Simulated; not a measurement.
Rough cost of magnetic runs on YNiC₂ (Amm2), 2 threads of Arm Neoverse V1, on a shared host.

```yaml
crystal:
  lattice:
    - [3.61052, 0.00000, 0.00000]
    - [0.00000, 2.24280, 2.99123]
    - [0.00000, -2.24280, 2.99123]
  atoms:
    - { symbol: Y, position: [0.00000, 0.00314, 0.00314] }
    - { symbol: Ni, position: [0.50000, 0.61343, 0.61343] }
    - { symbol: C, position: [0.50000, 0.45584, 0.15059] }
    - { symbol: C, position: [0.50000, 0.15059, 0.45584] }
```

| run | functional, mesh | k points solved | bands | iterations | wall time (s) | peak memory (GiB) |
| --- | --- | --- | --- | --- | --- | --- |
| PAW: field of 300 T on the spins | LDA, 9×9×9 | 125 | 23 | 17 | 30 | 0.53 |
| LAPW: total moment held at 2 μB | LDA, 9×9×9 | 125 | 37 | 13 | 340 | 1.4 |
| LAPW: total moment held at 0.4 μB | LDA, 9×9×9 | 125 | 36 | 13 | 320 | 1.4 |
| PAW: total moment held at 2.8 μB | LDA, 9×9×9 | 125 | 24 | 11 | 19 | 0.53 |
| LAPW: free moments | LDA, 9×9×9 | 125 | 37 | 17 | 440 | 1.4 |
| PAW: total moment held at 0.7 μB | LDA, 9×9×9 | 125 | 23 | 11 | 16 | 0.52 |
| PAW: total moment held at 0.2 μB | LDA, 9×9×9 | 125 | 23 | 11 | 17 | 0.52 |
| PAW: total moment held at 1.5 μB | LDA, 9×9×9 | 125 | 24 | 11 | 18 | 0.52 |
| LAPW: total moment held at 0.2 μB | LDA, 9×9×9 | 125 | 36 | 13 | 320 | 1.4 |

(1) Roughly how much dearer is an iteration by LAPW than by PAW among the runs with the first row's mesh and spin treatment (collinear)?

Results:

(1) About 15 times (medians of wall time over iterations; times from a shared host are rough).
